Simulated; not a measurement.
Runs of the program on Sn. The structure is orthorhombic, space group Immm (No. 71). Conventional cell: a = 3.453 Å, b = 3.551 Å, c = 4.677 Å, α = 90.00°, β = 90.00°, γ = 90.00°. Sn (site symmetry mmm) has 12 Sn at 3.41 to 3.55 Å as nearest neighbours. This isn't the form of Sn at room conditions, which is tetragonal (white tin).

```tsv
task	level	potentials or basis	cell	cutoff (eV)	basis error allowed	pressure (GPa)
band structure	r2SCAN	all-electron LAPW, scalar-relativistic	as given	155	0.001 eV/atom	-2.2
band structure	PBEsol	all-electron LAPW, inner shells corrected to Dirac's equation	as given	155	0.001 eV/atom	-3.6
relaxation of cell and atoms	PBEsol	all-electron LAPW, scalar-relativistic	relaxed	-	0.001 eV/atom	0.0
band structure	PBEsol	all-electron LAPW, non-relativistic	as given	154	0.001 eV/atom	(a)
band structure	PBEsol	all-electron PAW datasets made for the crystal	as given	240	-	-3.6
```

Alike in all rows: no spin polarisation; k mesh 11 × 11 × 11; smearing fermi-dirac 0.05 eV.

Problem. Fill in the values left out.

Solution. (a) -3.5.

Caveats: relativity is left out, which matters for the heavier elements (some runs).

Not every run made on this cell is shown here.

Wall-clock times: PBEsol band structure (3 runs), 11 to 15 s each on one thread of Arm Neoverse V2; r2SCAN band structure, 17 s on one thread of Arm Neoverse V2; PBEsol cell relaxation, 49 s on one thread of Arm Neoverse V1. Each time covers all that its run computed. The hosts were shared, so the times are rough. The program was a development build.
